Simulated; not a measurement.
Runs of the program on NiPt. Symmetry: R-3m, No. 166, trigonal system. The conventional cell has a = 2.707 Å, b = 2.707 Å, c = 12.689 Å, α = 90.00°, β = 90.00°, γ = 120.00°. Around Pt (site symmetry -3m) lie 6 Ni at 2.63 Å and 6 Pt at 2.71 Å. Ni (site symmetry -3m) has 6 Pt at 2.63 Å and 6 Ni at 2.71 Å as nearest neighbours. The cell comes from a database or a generator and needn't be the stable form of this composition.

```csv
task,level,spin,k mesh,cutoff (eV),atoms under strain,points for each segment of the path,gap on the mesh (eV),pressure (GPa),moment (μB),V0 of scaled cells (Å³/atom),B0 (GPa)
elastic constants,PBEsol,"collinear, ferromagnetic start",10 × 10 × 10,420,clamped,-,none,-7.1,1.03,-,-
band structure,PBEsol,"non-collinear, ferromagnetic start, SOC",11 × 11 × 11,420,-,14,none,-7.6,(b),-,-
equation of state,r2SCAN,"collinear, ferromagnetic start",11 × 11 × 11,500,-,-,-,-,-,(a),226
equation of state,LDA,"collinear, ferromagnetic start",11 × 11 × 11,420,-,-,-,-,-,12.69,273
```

Alike in all rows: potentials or basis built-in PAW; cell as given; smearing fermi-dirac 0.05 eV.

Task: Estimate the missing entries.

Result: (a) 13.39; (b) 0.97.

Caveats: the PAW data sets come from PBE, with cores solved anew for the run's functional, which leaves a small shift of forces and pressure (some runs); the cell was scaled at fixed shape and fractional positions, which overstates the stiffness of a crystal with free parameters, most of all of layers and chains (some runs); the cell is more than 3 GPa from zero pressure, which shifts response properties (some runs); elastic constants of metals need much finer meshes, so these are rough (some runs); the thresholds are loose for stress (some runs); the magnetic or orbital state may not be the lowest (some runs); the PAW data sets were made with another functional, which shifts forces and pressure a little (some runs).

A k mesh can miss the band edges, and rows without SOC leave out spin-orbit coupling on Pt.

A gap of «none» marks a metal or a gap under the smearing width.

Wall time of the runs with 2 atoms in the input: PBEsol elastic-constant run, 48 s on 2 threads; PBEsol band structure with spin-orbit coupling, 60 s on 2 threads; r2SCAN equation of state, 87 s on 2 threads; LDA equation of state, 1.7 min on one thread. They ran on Intel Xeon 6975P-C (Granite Rapids) or Intel Xeon at 2.3 GHz. Each time covers all that its run computed. The hosts were shared, and the program was a development build.
